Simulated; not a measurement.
All numbers below come from an electronic-structure code, DFT PBE, scalar-relativistic, plane waves, PAW. All cells share a 420 eV cutoff and Γ-centred k meshes spaced at most about 0.3 Å⁻¹ (2π included). No spin polarisation.

All energies are static (0 K, no zero-point motion).

Question: Which of these relaxed structures of SiO2 is the lowest in energy?
A.

```
Si O
1.0
     6.09382    0.00000    0.00000
     0.00000    6.09382    0.00000
     0.00000    0.00000    4.76894
Si O
4 8
Direct
  0.34664 0.00000 0.75000
  0.65336 0.00000 0.25000
  0.00000 0.34664 0.00000
  0.00000 0.65336 0.50000
  0.50000 0.09901 0.50000
  0.50000 0.90099 0.00000
  0.19625 0.19625 0.87500
  0.19625 0.80375 0.62500
  0.80375 0.19625 0.12500
  0.80375 0.80375 0.37500
  0.90099 0.50000 0.75000
  0.09901 0.50000 0.25000
```

B.

```
Si O
1.0
     4.23623    0.00000    0.00000
     0.00000    4.23623    0.00000
     0.00000    0.00000    2.69060
Si O
2 4
Direct
  0.00000 0.00000 0.00000
  0.50000 0.50000 0.50000
  0.30698 0.30698 0.00000
  0.19302 0.80698 0.50000
  0.69302 0.69302 0.00000
  0.80698 0.19302 0.50000
```

Answer: A. The other, B, lies 179 meV/atom higher. Forms: A P4_122; B rutile type, P4_2/mnm. Counting O atoms around Si (those within 1.25 times the shortest such distance or 1.15 times the sum of covalent radii): A has Si 4; B has Si 6. Origin: A, invented; B, reached from a cell as deposited in COD, among other starts. Shaken at random and relaxed again, A came back. The lowest form computed isn't among them: it has space group I-42d (No. 122), 15.5 Å³/atom, is reached from a cell as deposited in COD and lies 19 meV/atom below the best shown.

Cells without such a test can be saddle points. Some structure types and database cells were kept out of the candidates from the start, so a known form may be missing.
